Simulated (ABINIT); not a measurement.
Input of an ABINIT 10.8.3 (patched build) run:

run.abi

```
# Pseudopotentials
pp_dirpath "./"
pseudos "Se.upf, Ti.upf"

# Structure
acell 3*1.0 Angstrom
rprim
     3.5360000000     0.0000000000     0.0000000000
    -1.7680000000     3.0622658278     0.0000000000
     0.0000000000     0.0000000000     6.0040000000
ntypat 2
znucl 34 22
natom 3
typat 1 1 2
xcart
     1.7680000002     1.0207552758     4.4717792000
    -0.0000000002     2.0415105520     1.5322208000
     0.0000000000     0.0000000000     0.0000000000 Angstrom

# Plane-wave basis
ecut 1088.455450 eV

# k points
kptopt 1
ngkpt 7 7 4
nshiftk 1
shiftk 0.0 0.0 0.0

# Exchange and correlation
ixc 11

# Bands and occupations
nband 27
occopt 3
tsmear 0.00183747

# SCF cycle
nstep 100
tolvrs 1.0e-10

# Output
iomode 3
prtwf 0
prteig 0
prtebands 0
prtden 1
prtvha 1
prtvclmb 1
prtpot 1
prtelf 1
```

Potentials or basis: PseudoDojo NC SR PBE v0.4.1 standard.

Launch:

```console
$ mpirun --bind-to none -np 4 abinit run.abi > log 2>&1
```

Predict the band gap on the k mesh.

none (metal or under the smearing width).

Estimate the largest force.

0.084 eV/Å.

Forces on the atoms (eV/Å):
```
Se   0.000  0.000 -0.084
Se   0.000  0.000  0.084
Ti   0.000  0.000  0.000
```

Time and hardware: a run of the PBE single point behind this (3 atoms in its input) took 50 s on 4 MPI ranks of Arm Neoverse V1. The host was shared with other jobs, which can slow a run.
